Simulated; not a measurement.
Rb₂O₂ (Immm) from a database structure was relaxed with 3 functionals in a plane-wave code, cell and atoms free, the symmetry of the start kept (meshes: PBE 6×6×6, r2SCAN 6×6×6, PBEsol 6×6×6). Calculated for a static, non-magnetic cell.

The r2SCAN result:
Space group Immm (No. 71). a = 4.180 Å, b = 5.988 Å, c = 7.064 Å, α = 90.00°, β = 90.00°, γ = 90.00°
```csv
atom,site,symmetry,x,y,z
Rb,4i,mm2,0.0000,0.0000,0.2562
O,4g,m2m,0.5000,0.1257,0.5000
```

It is orthorhombic, Immm (No. 71); conventional cell a = 4.180 Å, b = 5.988 Å, c = 7.064 Å, 22.10 Å³ an atom. Around Rb lie 6 O at 2.81–2.88 Å; around O lie 1 O at 1.51 Å and 6 Rb at 2.81–2.88 Å.

Task: Order the functionals by the relaxed volume, smallest first.
A. r2SCAN
B. PBE
C. PBEsol

Result: C (21.61 Å³/atom), A (22.10 Å³/atom), B (23.24 Å³/atom).

Task: What lattice does PBEsol give?

Result: a = 4.163 Å, b = 5.923 Å, c = 7.010 Å; the volume differs by -2.2 % from r2SCAN's. Around Rb lie 6 O at 2.79–2.86 Å; around O lie 1 O at 1.49 Å and 6 Rb at 2.79–2.86 Å.

Task: What lattice does PBE give?

Result: a = 4.264 Å, b = 6.063 Å, c = 7.191 Å; the volume differs by +5.1 % from r2SCAN's. Rb is surrounded by 6 O at 2.85–2.94 Å; O is surrounded by 1 O at 1.52 Å and 6 Rb at 2.85–2.94 Å.

Task: Held at the r2SCAN cell, what mean stress does PBE find, and does its sign point to its own minimum?

Result: Yes. PBE +1.56 GPa, and its relaxed volume is +5.1 % from r2SCAN's. Compression counts positive, so a positive stress asks for a larger cell.

Wall times with 4 atoms in the input: PBE band structure, 7.2 s; PBEsol relaxation, 17 s; PBE relaxation, 22 s; r2SCAN relaxation, 35 s. They ran on 2 threads of Intel Xeon Platinum 8488C (Sapphire Rapids). Launch command: `dft run input.yaml --threads 2 --pin off --max-ram 2211MiB --backend cpu --events-out ev --progress --plain --runs-dir out`. Each time covers all that its run computed. The hosts were shared with other jobs. The program was a development build.
